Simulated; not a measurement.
SrHfO$_{3}$: from a migration barrier to a jump rate

All numbers below come from an electronic-structure code, DFT PBE, scalar-relativistic, plane waves, PAW. Cutoff 420 eV, Γ-centred 4×4×4 k-points, Gaussian smearing of 0.05 eV. Spin–orbit coupling is left out, which matters for the heavy elements here. No spin polarisation.

In a supercell of 20 sites an atom of O jumps into a neighbouring O vacancy, a = 2.93 Å from site to site in the perfect crystal, with a cell charge of +2 (uniform background, no finite-size correction). A nudged elastic band with 1 inner image puts the highest image 0.744 eV above the start and 0.744 eV above the end. Take it as the barrier; the order of the saddle wasn't checked, and the cell is small.

Q: With an assumed attempt frequency of 10¹³ s⁻¹, how often does the jump happen, and how fast does the vacancy diffuse?

A: Transition-state theory gives Γ = ν exp(−E/k_BT), and one such jump direction contributes Γa²/6 to the vacancy's diffusion coefficient averaged over directions:

| T (K) | E/k_BT | Γ (1/s) | Γa²/6 (cm²/s) |
| --- | --- | --- | --- |
| 300 | 28.8 | 3.2 × 10^0 | 4.6 × 10^-16 |
| 600 | 14.4 | 5.7 × 10^6 | 8.1 × 10^-10 |
| 1000 | 8.6 | 1.8 × 10^9 | 2.6 × 10^-7 |
| 1500 | 5.8 | 3.2 × 10^10 | 4.5 × 10^-6 |

The rate reaches one jump a second at T = E/(k_B ln 10¹³) = 288 K. The number of equivalent jumps multiplies D if they link up through the crystal; a hop between two sites alone gives no long-range diffusion, which then waits on a higher barrier. In either case the atoms' own diffusion carries the vacancy concentration and a correlation factor besides. Rows above the melting point are formal, and so are rows where E/k_BT falls under about 3, since the theory needs rare jumps.

Q: How much does an error of 0.1 eV in the barrier matter?

A: It multiplies the rate by exp(0.1 eV/k_BT): 48 at 300 K and 3.2 at 1000 K, more than the usual doubt about ν at low temperature.

Cost: 1 run of about 43 core-minutes, on Arm Neoverse V1 (shared hosts).